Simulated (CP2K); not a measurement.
Crystal: CrCuO2.

```
Cu Cr O
1.0
     5.95290    0.00000    0.00000
     5.21031    2.87918    0.00000
     5.21031    1.34383    2.54633
Cu Cr O
1 1 2
Direct
  0.00000 0.00000 0.00000
  0.50000 0.50000 0.50000
  0.89208 0.89208 0.89208
  0.10792 0.10792 0.10792
```

Program: CP2K 2026.2. Alike in all runs: task band structure; spin collinear, ferromagnetic start; cell as given; k mesh 10 × 10 × 10.

Problem. Order these runs on this cell by their pressure, lowest first.
A. level LDA; potentials or basis GTH_POTENTIALS Cu GTH-PADE-q11, Cr GTH-PADE-q14, O GTH-PADE-q6; TZVP-MOLOPT-SR-GTH, TZVP-MOLOPT-PBE-GTH basis; smearing fermi-dirac 0.1 eV; EPS_DEFAULT 1.0E-9; NGRIDS 4; points a segment of the path (NPOINTS) 6; bands added on the path 6; CUTOFF of the grids 600 Ry
B. level PBEsol; potentials or basis GTH_POTENTIALS Cu GTH-PBE-q11, Cr GTH-PBE-q14; POTENTIAL_UZH O GTH-PBE-q6; TZVP-MOLOPT-SR-GTH, TZVP-MOLOPT-PBE-GTH basis; smearing fermi-dirac 0.01 eV; EPS_DEFAULT 1.0E-9; NGRIDS 5; points a segment of the path (NPOINTS) 8; bands added on the path 6; CUTOFF of the grids 600 Ry
C. level PBE; potentials or basis GTH_POTENTIALS Cu GTH-PBE-q11, Cr GTH-PBE-q14; POTENTIAL_UZH O GTH-PBE-q6; TZVP-MOLOPT-SR-GTH, TZVP-MOLOPT-PBE-GTH basis; smearing fermi-dirac 0.05 eV; EPS_DEFAULT 1.0E-10; NGRIDS 5; points a segment of the path (NPOINTS) 10; bands added on the path 6; CUTOFF of the grids 600 Ry
D. level r2SCAN; potentials or basis POTENTIAL_UZH Cu GTH-SCAN-q11, Cr GTH-SCAN-q14, O GTH-SCAN-q6; TZVP-MOLOPT-SCAN-GTH basis; smearing fermi-dirac 0.0259 eV; EPS_DEFAULT 1.0E-10; NGRIDS 4; points a segment of the path (NPOINTS) 6; bands added on the path 4; CUTOFF of the grids 850 Ry

Solution. A (-8.2 GPa), B (-1.3 GPa), D (2.7 GPa), C (5.9 GPa).

Caveats: the basis of atomic orbitals isn't converged, which shifts pressures, moduli and gaps; only a ferromagnetic start was run, and an antiferromagnetic order may lie lower in energy; the potentials were made for another functional, which shifts forces and pressure (some runs).

Wall times with 4 atoms in the input: PBEsol band structure, 5.1 min; LDA band structure, 5.2 min; PBE band structure, 5.8 min; r2SCAN band structure, 22 min. They ran on 2 MPI ranks of Arm Neoverse V1. Launch command: `OMP_NUM_THREADS=1 mpirun -n 2 cp2k.psmp -i crcuo2_bands.inp -o crcuo2_bands.out`. The times give a sense of scale, and aren't a controlled comparison. The hosts were shared with other jobs, which can slow a run.
